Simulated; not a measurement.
ZrO2: gradients before and after relaxing the atoms

Start: an entry of the Crystallography Open Database (COD).

Space group Pca2_1 (No. 29); a = 5.2600, b = 5.0680, c = 5.0770 Å.

```csv
site,Wyckoff,site symmetry,x,y,z
Zr,4a,1,0.9700,0.7330,0.7500
O5,4a,1,0.6390,0.9320,0.8940
O9,4a,1,0.7710,0.4630,0.0000
```

One atom of each set is listed.

Method: Kohn–Sham DFT, PBE, plane waves and PAW (field gradients read without the response of the frozen cores, which leaves them typically 4 to 6 % off), scalar-relativistic, 420 eV cutoff, Γ-centred 4×5×5 k-points, Fermi–Dirac smearing 0.02 eV.

The largest force at the start is 0.24 eV/Å. Relaxing the ions at fixed cell moves them by 0.049 Å at most (atom 5, O) and 0.033 Å rms. End positions:

Zr (0.9690, 0.7329, 0.7535)
O5 (0.6315, 0.9287, 0.8894)
O9 (0.7672, 0.4610, 0.0011)

```tsv
site	moved (Å)	first shell before	first shell after	V_zz before (10²¹ V/m²)	η before
Zr	0.019	7 O at 2.05–2.26 Å	7 O at 2.04–2.26 Å	-4.37	0.88
O5	0.049	3 Zr at 2.05–2.15 Å	3 Zr at 2.04–2.16 Å	-2.43	0.60
O9	0.023	4 Zr at 2.11–2.26 Å	4 Zr at 2.13–2.26 Å	2.04	0.13
```

(1) What are V_zz and η after the relaxation?

Answers

(1) 

```tsv
site	V_zz after	η after	change of V_zz
Zr	4.42	0.83	–
O5	-2.61	0.63	-0.18
O9	2.13	0.24	+0.09
```

The largest change of V_zz along a kept axis is on O5, from -2.43 to -2.61. The whole tensor moves most on Zr, by 1.48 along its most changed direction. In per cent, |V_zz| changes by +4 to +8 on O (all sites that start above 0.5, bar those whose gradient vanishes or changes sign or whose main axis turns by over 40°). On Zr the largest principal value lies along another axis in the second run, so the two V_zz can't be compared directly.

At this cell the PBE pressure is 6 GPa, so with PBE the cell would grow if it were relaxed. Without spin–orbit coupling (the program notes it for Zr) the gradients can shift by some per cent, and by up to a factor of two, as the program warns.

Of two timed runs behind this (inputs of 12 atoms), the shorter took 6.8 s of wall time and the longer 23 s, on one thread of AMD EPYC 9R45 (Zen 5). Launch command: `dft run input.yaml --threads 1 --pin off --max-ram 3072MiB --backend cpu --events-out ev --progress --plain --runs-dir out`. The hosts were shared, and the program was a development build.
